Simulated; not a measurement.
The cell is COD entry 1536802, as deposited and not checked against the literature; nothing was relaxed.

An input for PbClF and the output that it gave: DFT, PBE, all-electron LAPW, scalar-relativistic.

```yaml
crystal:
  lattice:
    - [4.1062, 0.0, 0.0]
    - [0.0, 4.1062, 0.0]
    - [0.0, 0.0, 7.2264]
  atoms:
    - { symbol: Pb, position: [0.5, 0.0, 0.2055] }
    - { symbol: Pb, position: [0.0, 0.5, 0.7945] }
    - { symbol: Cl, position: [0.5, 0.0, 0.6485] }
    - { symbol: Cl, position: [0.0, 0.5, 0.3515] }
    - { symbol: F, position: [0.0, 0.0, 0.0] }
    - { symbol: F, position: [0.5, 0.5, 0.0] }
kpoints:
  mp_grid: { grid: [5, 5, 3] }
  band_path:
    path:
      - [0.0, 0.0, 0.0]
      - [0.0, 0.5, 0.0]
      - [0.5, 0.5, 0.0]
      - [0.0, 0.0, 0.0]
      - [0.0, 0.0, 0.5]
      - [0.0, 0.5, 0.5]
      - [0.5, 0.5, 0.5]
      - [0.0, 0.0, 0.5]
      - [0.0, 0.5, 0.0]
    npoints: 8
scf:
  occupations: { method: fermi_dirac, width: 0.01 }
hamiltonian:
  xc: pbe
  pseudopotentials: { kind: all_electron, lapw: { basis_error: 0.0005 } }
output:
  forces: true
  stress: true
  eigenvalues: true
  populations: true
  dos: { projected: true, de: 0.2, e_range: [-14, 8] }
```

What the program printed:

```
Pb: projections on atomic orbitals take those of the free atom 1s2 2s2 2p6 3s2 3p6 3d10 4s2 4p6 4d10 4f14 5s2 5p6 5d10 6s2 6p2, of charge +0.00 (hamiltonian.pseudopotentials.projection_atoms)
Cl: projections on atomic orbitals take those of the free atom 1s2 2s2 2p6 3s2 3p5, of charge +0.00 (hamiltonian.pseudopotentials.projection_atoms)
F: projections on atomic orbitals take those of the free atom 1s2 2s2 2p5, of charge +0.00 (hamiltonian.pseudopotentials.projection_atoms)
LAPW: plane waves up to 8.715 Å⁻¹, error target 5.0e-4 eV per atom; small_component_spin mean_spin; F in spheres of 1.137 Å, 7 of its electrons in bands, Dirac shells []; Cl in spheres of 1.397 Å, 15 of its electrons in bands, Dirac shells []; Pb in spheres of 1.397 Å, 46 of its electrons in bands, Dirac shells []
Engine: dft
Pseudopotentials: kind: all_electron
Pseudopotential: Pb, LAPW, valence charge 46, Koelling and Harmon's equation, gaussian nucleus
Pseudopotential: Cl, LAPW, valence charge 15, Koelling and Harmon's equation, gaussian nucleus
Pseudopotential: F, LAPW, valence charge 7, Koelling and Harmon's equation, gaussian nucleus
Functional definition: PBE
  parameter kappa = 0.804
  parameter beta = 0.06672455060314922
  exchange = pbe_x(kappa = kappa, mu = beta*pi^2/3)
  correlation = pbe_c(beta = beta)
Crystal: 6 atoms, lattice volume = 121.843 Å³
Basis set: ecut = 289.3989361081196 eV, 1361 PW (Γ), exchange–correlation at level 2
Bands: 82, of which v1, the nominal top of the filled ones, is band 68 counted from 1 (67 counted from 0)
Symmetry: 16 space group operations
Space group: P4/nmm (ITA 129), of the structure as read, at distance tolerance 5.0e-5 Å
k-points: 12 of 75
Non-local potential: Pb, projectors of the file, none
Non-local potential: Cl, projectors of the file, none
Non-local potential: F, projectors of the file, none
Initial density: superposition of atomic densities (chi_scale 0.1, normalization cell, long waves kept (reshape's long-wave potential 0.29 eV rms))
Initial wavefunctions: plane waves of lowest kinetic energy (no species holds an atomic orbital)
Functional: x = pbe(κ = 0.804, μ = 0.2195149727645171), c = pbe(β = 0.06672455060314922)
iter 1 solved again at ethr=2.37e-3 eV; its pass at ethr=1.00e-1 eV (dr2=3.22e0 eV) is discarded
SCF iter   1: F=—  HF=-1166694.461955 eV  |F-HF|=—  |Δ(HF+E_count)|=         —  Δρ=3.97e-2  dr2=3.22e0  ethr=2.37e-3  ⟨swp⟩=2.2  Hψ=5845  notcnv=0
preconditioner: auto → Resta (q_TF=auto, 2.779 Å⁻¹)  ε∞=2.8  [insulator: Δε(μ)=4.317 eV  Ē_g=18.590 eV  σ=0.010 eV  W_gap=1.00  n_scr=46 (ndim 8)  ℏωp=25.2 eV  f_vac=0.117  D(μ)=0.00/eV (n_scr^D=0)  ε∞_Penn≈2.8]
SCF iter   2: F=—  HF=-1166692.367659 eV  |F-HF|=—  |Δ(HF+E_count)|=    2.09e0  Δρ=1.14e-2  dr2=4.26e-1  ethr=2.37e-3  ⟨swp⟩=3.0  Hψ=3025  notcnv=0
SCF iter   3: F=—  HF=-1166692.069096 eV  |F-HF|=—  |Δ(HF+E_count)|=   2.99e-1  Δρ=1.30e-2  dr2=3.86e-1  ethr=3.14e-4  ⟨swp⟩=3.0  Hψ=3139  notcnv=0
SCF iter   4: F=—  HF=-1166692.011845 eV  |F-HF|=—  |Δ(HF+E_count)|=   5.73e-2  Δρ=6.11e-3  dr2=9.70e-2  ethr=2.83e-4  ⟨swp⟩=2.2  Hψ=2627  notcnv=0
iter 5 solved again at ethr=1.78e-6 eV; its pass at ethr=7.13e-5 eV (dr2=2.41e-3 eV) is discarded
SCF iter   5: F=—  HF=-1166692.003867 eV  |F-HF|=—  |Δ(HF+E_count)|=   7.98e-3  Δρ=1.05e-3  dr2=2.41e-3  ethr=1.78e-6  ⟨swp⟩=2.0  Hψ=5101  notcnv=0
SCF iter   6: F=—  HF=-1166692.005140 eV  |F-HF|=—  |Δ(HF+E_count)|=   1.27e-3  Δρ=4.10e-4  dr2=3.79e-4  ethr=1.77e-6  ⟨swp⟩=3.0  Hψ=3134  notcnv=0
SCF iter   7: F=—  HF=-1166692.004881 eV  |F-HF|=—  |Δ(HF+E_count)|=   2.60e-4  Δρ=1.67e-4  dr2=7.36e-5  ethr=2.79e-7  ⟨swp⟩=2.0  Hψ=2840  notcnv=0
SCF iter   8: F=—  HF=-1166692.004846 eV  |F-HF|=—  |Δ(HF+E_count)|=   3.48e-5  Δρ=3.78e-5  dr2=2.57e-6  ethr=5.42e-8  ⟨swp⟩=3.0  Hψ=2864  notcnv=0
SCF iter   9: F=—  HF=-1166692.004853 eV  |F-HF|=—  |Δ(HF+E_count)|=   7.18e-6  Δρ=1.70e-5  dr2=7.04e-7  ethr=1.89e-9  ⟨swp⟩=3.0  Hψ=3014  notcnv=0
SCF iter  10: F=-1166692.004853 eV  HF=-1166692.004853 eV  |F-HF|=6.73e-8  |Δ(HF+E_count)|=   8.52e-8  Δρ=5.35e-6  dr2=6.64e-8  ethr=5.18e-10  ⟨swp⟩=2.1  Hψ=2841  notcnv=0
SCF 1 converged in 10 iterations: F = -1166692.004853 eV  dr2 = 6.64e-8
NSCF: frozen V_eff on 65 k-points
SCF converged after 10 iterations
Free energy (F): -1166692.004853 eV
Harris-Foulkes:  -1166692.004853 eV  (|F-HF|=6.73e-8)
Internal energy: -1166692.004853 eV  (E = F + TS)
E sigma→0 (E₀):  -1166692.004853 eV
Fermi energy:    10.070025 eV
--- Per-component energies (eV) ---
  E_band       = -15521.203719
  E_kinetic    = 1340631.998804
  E_xc         = -23262.556671
  E_electrostatic = -2484061.446985  (all electrons and nuclei)
  E_smearing   = -0.000000  (= −TS)
  E_closure    = 0.000000  (closes the sum)
  E_atoms      = -1166666.903894  (free atoms, spherical and without spin; not in F)
  Σ components = -1166692.004853   (vs F -1166692.004853, Δ=0.00e0)
  Basis errors (estimates in eV, not in F): energy 1.9e-4 per atom: plane waves 1.4e-4 (7.3e-5 summed), levels above the bands 0.0e0, relativity 9.1e-9, radial functions 4.5e-5, core shells 1.1e-8; eigenvalues (radial functions only) 5.4e-6; not estimated: angular momenta, meshes, grids; target (lapw.basis_error) 5.0e-4; muffin-tin radii F 1.137 Å, Cl 1.397 Å, Pb 1.397 Å
--- Forces (eV/Å), atoms counted from 1 ---
  atom   1  Pb    -0.00000000     0.00000000     0.16726036
  atom   2  Pb     0.00000000     0.00000000    -0.16726036
  atom   3  Cl     0.00000000     0.00000000    -0.04362183
  atom   4  Cl    -0.00000000     0.00000000     0.04362183
  atom   5  F     -0.00000000     0.00000000    -0.00000000
  atom   6  F      0.00000000     0.00000000     0.00000000
  max |Σ_I F_I| component: 6.94e-18 eV/Å
--- Stress (GPa, compression-positive) ---
        2.345458      -0.000000      -0.000000
       -0.000000       2.345458      -0.000000
       -0.000000      -0.000000       2.490375
  P = ⅓ Tr σ = 2.3938 GPa (23.938 kbar)
--- Band table (eV; the first three rows and the last of 12) ---
  k-point 0: bands = ["-387.0486", "-387.0486", "-387.0462", "-387.0462", "-387.0462", "-387.0462", "-387.0460", "-387.0460", "-387.0457", "-387.0457", "-235.8140", "-235.8140", "-174.7334", "-174.7334", "-174.7334", "-174.7334", "-174.7100", "-174.7100", "-129.4368", "-129.4368", "-118.4664", "-118.4664", "-118.4655", "-118.4655", "-118.4655", "-118.4655", "-118.4640", "-118.4640", "-118.4640", "-118.4640", "-118.4639", "-118.4639", "-118.4636", "-118.4636", "-71.2917", "-71.2916", "-71.2852", "-71.2852", "-71.2851", "-71.2851", "-13.4388", "-13.0114", "-6.8474", "-6.8345", "-6.8088", "-6.8088", "-6.7894", "-6.7577", "-6.7562", "-6.7562", "-6.7448", "-6.6984", "-5.1914", "-4.6479", "1.5648", "3.1472", "4.3756", "4.3756", "5.5296", "5.8732", "5.8732", "6.3952", "6.4397", "6.7867", "6.7867", "7.2657", "7.2657", "7.9673", "12.6855", "13.7233", "14.7838", "14.7838", "15.7127", "15.7127", "15.7665", "17.9629", "18.8002", "19.1978", "19.8636", "19.8636", "20.4071", "21.4870"]
  k-point 1: bands = ["-387.0486", "-387.0486", "-387.0462", "-387.0462", "-387.0462", "-387.0462", "-387.0460", "-387.0460", "-387.0457", "-387.0457", "-235.8140", "-235.8140", "-174.7334", "-174.7334", "-174.7334", "-174.7334", "-174.7100", "-174.7100", "-129.4368", "-129.4368", "-118.4664", "-118.4664", "-118.4655", "-118.4655", "-118.4655", "-118.4655", "-118.4640", "-118.4640", "-118.4640", "-118.4640", "-118.4639", "-118.4639", "-118.4636", "-118.4636", "-71.2917", "-71.2916", "-71.2852", "-71.2852", "-71.2851", "-71.2851", "-13.4387", "-13.0114", "-6.8350", "-6.8311", "-6.8065", "-6.8065", "-6.8020", "-6.7586", "-6.7586", "-6.7574", "-6.7452", "-6.6979", "-5.2094", "-4.6401", "1.7999", "2.7565", "4.4029", "4.4029", "5.5292", "5.8702", "5.8702", "6.0655", "6.6112", "6.6112", "7.1183", "7.4191", "7.4191", "8.1700", "11.9197", "13.4070", "14.9990", "14.9990", "15.4787", "15.4787", "15.9169", "17.6258", "19.4180", "19.8566", "19.8566", "20.4481", "20.6291", "21.8524"]
  k-point 2: bands = ["-387.0486", "-387.0486", "-387.0462", "-387.0462", "-387.0462", "-387.0462", "-387.0460", "-387.0460", "-387.0457", "-387.0457", "-235.8140", "-235.8140", "-174.7334", "-174.7334", "-174.7334", "-174.7334", "-174.7100", "-174.7100", "-129.4368", "-129.4368", "-118.4664", "-118.4664", "-118.4655", "-118.4655", "-118.4655", "-118.4655", "-118.4640", "-118.4640", "-118.4640", "-118.4640", "-118.4639", "-118.4639", "-118.4636", "-118.4636", "-71.2917", "-71.2916", "-71.2852", "-71.2852", "-71.2851", "-71.2851", "-13.3962", "-13.0504", "-6.8309", "-6.8207", "-6.8140", "-6.8044", "-6.7803", "-6.7738", "-6.7546", "-6.7526", "-6.7509", "-6.6825", "-5.0832", "-4.6362", "1.4485", "2.6875", "4.4356", "4.5290", "5.3157", "5.7002", "5.7362", "5.9844", "6.4701", "6.9062", "7.2194", "7.3357", "7.8164", "7.9526", "13.0025", "13.8239", "13.9444", "14.3241", "14.7044", "15.2225", "16.9858", "18.7246", "18.7373", "19.4943", "19.5241", "19.9544", "20.8342", "21.1093"]
  k-point 11: bands = ["-387.0486", "-387.0486", "-387.0462", "-387.0462", "-387.0462", "-387.0462", "-387.0460", "-387.0460", "-387.0457", "-387.0457", "-235.8140", "-235.8140", "-174.7334", "-174.7334", "-174.7334", "-174.7334", "-174.7100", "-174.7100", "-129.4368", "-129.4368", "-118.4664", "-118.4664", "-118.4655", "-118.4655", "-118.4655", "-118.4655", "-118.4640", "-118.4640", "-118.4640", "-118.4640", "-118.4639", "-118.4639", "-118.4636", "-118.4636", "-71.2917", "-71.2916", "-71.2852", "-71.2852", "-71.2852", "-71.2852", "-13.2307", "-13.1899", "-6.8669", "-6.8637", "-6.7818", "-6.7690", "-6.7655", "-6.7595", "-6.7568", "-6.7477", "-6.6897", "-6.6700", "-4.6222", "-4.5626", "1.5932", "1.7012", "4.2431", "4.3669", "5.2281", "5.7305", "5.7654", "6.0828", "6.1726", "6.5322", "6.8387", "7.0384", "7.4536", "7.4913", "12.7892", "13.5026", "14.2397", "14.5484", "14.8508", "14.9668", "18.0303", "18.1544", "20.1127", "20.2081", "21.5177", "21.6805", "22.5213", "22.6425"]
--- Löwdin populations: 6 sites ---
  site symbol       q [e]
     0     Pb     81.0727
     1     Pb     81.0727
     2     Cl     17.3574
     3     Cl     17.3574
     4      F      9.5049
     5      F      9.5049
  spilling = 0.000602 (of n_electrons = 216.000000)
```

The run behind this (6 atoms in its input) took 32 s of wall time on 2 threads (processor not recorded). The program was a development build.
